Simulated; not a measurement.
# ZrGa2, one cell by several methods

```
Zr Ga
1.0
     1.99700   -6.44700    0.00000
     1.99700    6.44700    0.00000
     0.00000    0.00000    4.12300
Zr Ga
2 4
Direct
  0.64900 0.35100 0.00000
  0.35100 0.64900 0.00000
  0.00000 0.00000 0.00000
  0.82400 0.17600 0.50000
  0.17600 0.82400 0.50000
  0.50000 0.50000 0.50000
```

Atom numbers follow the list: Zr1, Zr2, Ga3, Ga4, Ga5, Ga6.

The cell is COD entry 1522709, as deposited and not checked against the literature; nothing was relaxed.

Methods: DFT, PBE, PAW with the program's default frozen-core files, scalar-relativistic; DFT, PBE, all-electron PAW with datasets made for the crystal, scalar-relativistic; DFT, PBE, all-electron LAPW, scalar-relativistic.

For PAW: a Γ-centred 9×9×8 k mesh, Fermi–Dirac smearing of 0.03 eV, cutoff 420 eV, no spin polarisation. The crystal-made all-electron datasets (AE datasets) take a cutoff of 240 eV at this cell. LAPW targets a basis error of 1 meV/atom. The runs share mesh, smearing and spin set-up. Plane-wave (PAW) pressures include the program's estimate of the Pulay term.

Stress and pressure are positive in compression.

Levels count from the Fermi level.

| quantity | PAW | AE datasets | LAPW |
| --- | --- | --- | --- |
| pressure (GPa) | 2.07 | 2.11 | 2.11 |
| stress xx (GPa) | 2.23 | 2.28 | 2.28 |
| stress yy (GPa) | 2.01 | 2.05 | 2.05 |
| stress zz (GPa) | 1.96 | 2.01 | 2.00 |
| force on Zr1, y (eV/Å) | -0.184 | -0.186 | -0.186 |
| force on Ga4, y (eV/Å) | 0.129 | 0.129 | 0.129 |
| highest filled level at Z (eV) | -0.131 | -0.131 | -0.131 |
| lowest empty level at Z (eV) | 0.220 | 0.220 | 0.220 |
| highest filled level at T (eV) | -1.020 | -1.020 | -1.020 |
| lowest empty level at T (eV) | 0.152 | 0.152 | 0.152 |
| highest filled level at Σ0 (eV) | -0.306 | -0.307 | -0.307 |
| lowest empty level at Σ0 (eV) | 1.339 | 1.340 | 1.340 |

PAW's pressure differs from the LAPW value by -0.04 GPa.

Time and hardware: 3 timed runs behind this (inputs of 6 atoms) needed 89 s to 7.1 min of wall time each, on 2 threads (processor not recorded). The program was a development build.
